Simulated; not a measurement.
A plane-wave DFT run (scalar-relativistic PAW potentials unless the input names others): input and command.

```yaml
crystal:
  lattice:
    - [2.25974454, 0.0, 0.0]
    - [0.0, -2.25974454, 0.0]
    - [0.0, 0.0, -2.25974454]
  atoms:
    - { symbol: Mg, position: [-0.0066234858, 0.5066234858, 0.5] }
    - { symbol: Mg, position: [0.5, 0.0, 0.5] }
    - { symbol: Mg, position: [0.5, 0.5, 0.0] }
    - { symbol: Mg, position: [0.0, 0.0, 0.0] }
    - { symbol: O, position: [0.5, 0.0, 0.0] }
    - { symbol: O, position: [0.0, 0.5, 0.0] }
    - { symbol: O, position: [0.0, 0.0, 0.5] }
    - { symbol: O, position: [0.5, 0.5, 0.5] }
basis:
  ecutwfc: 420
kpoints:
  mp_grid: { grid: [6, 6, 6] }
hamiltonian:
  xc: pbe
scf:
  occupations: { method: gaussian, width: 0.05 }
  max_iter: 80
output:
  forces: true
  eigenvalues: true
  stress: true
```

```bash
dft run input.yaml --threads 2 --pin off --max-ram 5120MiB --backend cpu --events-out ev --progress --plain --runs-dir out
```

Abridged log:
```
Basis set: ecut = 420 eV, 251 PW (Γ), exchange–correlation on 32×32×32 points (8 copies of the dense FFT grid, shifted against one another)
Bands: 40, of which v1, the nominal top of the filled ones, is band 32 counted from 1 (31 counted from 0)
Symmetry: 4 space group operations
k-points: 52 of 216 (time reversal used)
SCF iter   1: F=—  HF=-9498.970350 eV  |F-HF|=—  |Δ(HF+E_count)|=         —  Δρ=7.11e-1  dr2=1.94e1  ethr=1.77e-3  ⟨swp⟩=12.4  Hψ=13261  notcnv=0  defer=11
SCF iter   2: F=—  HF=-9500.550291 eV  |F-HF|=—  |Δ(HF+E_count)|=    1.58e0  Δρ=2.71e-1  dr2=1.64e0  ethr=1.77e-3  ⟨swp⟩=6.4  Hψ=8254  notcnv=0  defer=175
SCF iter   3: F=—  HF=-9507.106946 eV  |F-HF|=—  |Δ(HF+E_count)|=    6.56e0  Δρ=3.94e-2  dr2=5.82e-2  ethr=1.77e-3  ⟨swp⟩=4.5  Hψ=6807  notcnv=0  defer=173
SCF iter   4: F=—  HF=-9507.246912 eV  |F-HF|=—  |Δ(HF+E_count)|=   1.40e-1  Δρ=1.19e-2  dr2=5.96e-3  ethr=9.10e-5  ⟨swp⟩=4.2  Hψ=5361  notcnv=0  defer=173
SCF iter   5: F=—  HF=-9507.255424 eV  |F-HF|=—  |Δ(HF+E_count)|=   8.51e-3  Δρ=1.82e-3  dr2=2.46e-4  ethr=9.31e-6  ⟨swp⟩=2.5  Hψ=4297  notcnv=0  defer=173
SCF iter   6: F=—  HF=-9507.255409 eV  |F-HF|=—  |Δ(HF+E_count)|=   1.46e-5  Δρ=3.49e-4  dr2=7.79e-6  ethr=3.84e-7  ⟨swp⟩=4.6  Hψ=4887  notcnv=0  defer=173
SCF iter   7: F=—  HF=-9507.254165 eV  |F-HF|=—  |Δ(HF+E_count)|=   1.24e-3  Δρ=8.95e-5  dr2=2.47e-7  ethr=1.22e-8  ⟨swp⟩=5.2  Hψ=5542  notcnv=0  defer=173
SCF iter   8: F=-9507.254166 eV  HF=-9507.254166 eV  |F-HF|=7.87e-9  |Δ(HF+E_count)|=   1.95e-7  Δρ=1.36e-5  dr2=9.36e-9  ethr=1.56e-10  ⟨swp⟩=22.2  Hψ=20121  notcnv=0
Error: refused after 8 iterations: one_centre_occupation = 1.08e1 (threshold 2.00e0); read on the Mg atom at site 3 (counted from 0), in its partial waves of l = 2. The loop had accepted its state. The figure is how many electrons the atom's PAW partial-wave expansion lays in one spin orbital inside its sphere. Of a state that the partial waves describe, at an atom whose sphere does not reach far into another's, it is at most what a level can hold: about one, and more with the corrected tetrahedra; the threshold leaves room over one. Most likely the run has filled a ghost state, a level that t ...
```

The run was meant for a cell not far from equilibrium. Find the fault.

The fault is a lattice far too small (lattice vectors times 0.529). Setting it back cures it. The SCF loop closed, but the program refused the state that it reached. A reference run of the cell with lattice vectors 4.2703 0.0000 0.0000; 0.0000 -4.2703 0.0000; 0.0000 0.0000 -4.2703 Å and the atoms in their places converged with pressure -1.65 GPa, largest force 0.341 eV/Å, gap on the mesh 4.35 eV.

The run took 2.5 s on 2 threads of Arm Neoverse V2, with other jobs on the host, peak memory 0.26 GiB.